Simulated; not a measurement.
A plane-wave DFT run (scalar-relativistic PAW potentials unless the input names others): input and command.

```yaml
crystal:
  lattice:
    - [5.1789208695, 0.0, 0.0]
    - [-2.5894604347, 4.4850770372, 0.0]
    - [0.0, 0.0, 2.895997273]
  atoms:
    - { symbol: Ta, position: [0.3405769011, 0.669396291, 0.5] }
    - { symbol: Ta, position: [0.6711806102, 0.330603709, 0.5] }
    - { symbol: Ta, position: [-0.0115854251, 0.0, 0.0] }
    - { symbol: "N", position: [0.3884610169, 0.0, 0.0] }
    - { symbol: "N", position: [0.6058880333, 0.60246016, 0.0] }
    - { symbol: "N", position: [0.0034278733, 0.39753984, 0.0] }
basis:
  ecutwfc: 420
kpoints:
  mp_grid: { grid: [12, 12, 16], kspacing: 0.3 }
hamiltonian:
  xc: pbesol
scf:
  occupations: { method: gaussian, width: 0.15 }
  max_iter: 75
output:
  forces: true
  eigenvalues: true
  stress: true
```

```bash
dft run input.yaml --threads 2 --pin off --max-ram 5120MiB --backend cpu --events-out ev --progress --plain --runs-dir out
```

Problem. What is wrong with this input?

Solution. The program refuses it, because of a mesh typed together with a spacing (kpoints.mp_grid.kspacing: not typed → 0.3). Without that key it is accepted.

Abridged log:
```
Error: invalid value for `kpoints.mp_grid.kspacing`: mutually exclusive with `grid` — set one or the other
```

Cost: 1 run of about 0.005 core-minutes, on Intel Xeon Platinum 8259CL (Skylake/Cascade Lake) (shared hosts).